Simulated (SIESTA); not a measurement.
# YN under changes of volume

One of the cells (18.567 Å³/atom); the others are scaled copies at fixed shape and fractional positions:

```
Y N
1.0
     0.00000    2.64799    2.64799
     2.64799    0.00000    2.64799
     2.64799    2.64799    0.00000
Y N
1 1
Cartesian
  0.0000 0.0000 0.0000
  1.3240 1.3240 1.3240
```

The cell comes from a database or a generator and needn't be the stable form of this composition.

| Item | Value |
| --- | --- |
| Program | SIESTA 5.4.2 |
| Functional | PBEsol |
| Potentials or basis | PseudoDojo 0.4 standard (PBEsol files) |
| Basis | DZP (energy shift 0.003 Ry; two zetas on semicore shells) |
| Grid cutoff | 800 Ry |
| Energy shift | 0.003 Ry |
| k mesh | 9 × 9 × 9 |
| Occupations | fermi-dirac, width 0.05 eV |
| Spin | no spin polarisation |

```tsv
volume (Å³/atom)	energy over the lowest point (meV/atom)	pressure (GPa)	gap on the mesh (eV)
17.453	10.11	4.9	2.21
17.825	2.07	2.1	2.20
18.196	0.00	-0.3	2.19
18.567	3.33	-2.5	2.14
18.939	?	?	?
19.310	24.60	-6.5	2.03
19.681	41.54	-8.1	1.99
```

Problem. What does the run at 18.939 Å³/atom give?

Solution. Energy over the lowest point 11.67 meV/atom; pressure -4.6 GPa; gap on the mesh 2.08 eV.

Worked out: A Birch-Murnaghan fit of order 3 (a polynomial in V^(-2/3)) to the other rows has its minimum at 18.15 Å³/atom with B0 = V·E''(V) = 116 GPa and B' = 3.5. It gives 11.72 meV/atom at 18.939 Å³/atom, against the run's 11.67, and -dE/dV = -4.6 GPa, against -4.6. A parabola through the other rows of the gap, of slope -2.53 eV per unit of ln V there, gives 2.10 eV, against the run's 2.08.

Energies are extrapolated to zero smearing.

Caveats: an odd mesh through Γ misses points on the zone boundary, where band edges often lie; the basis of atomic orbitals isn't converged, which shifts pressures, moduli and gaps. Spin-orbit coupling on Y is left out.

Cost: 7 timed runs behind this (PBEsol single point; inputs of 2 atoms) took 51 to 62 s of wall time each (median 56 s), on one thread of Arm Neoverse V2. Launch command of the longest: `siesta YN.fdf > YN.out 2>&1`. The hosts were shared with other jobs.
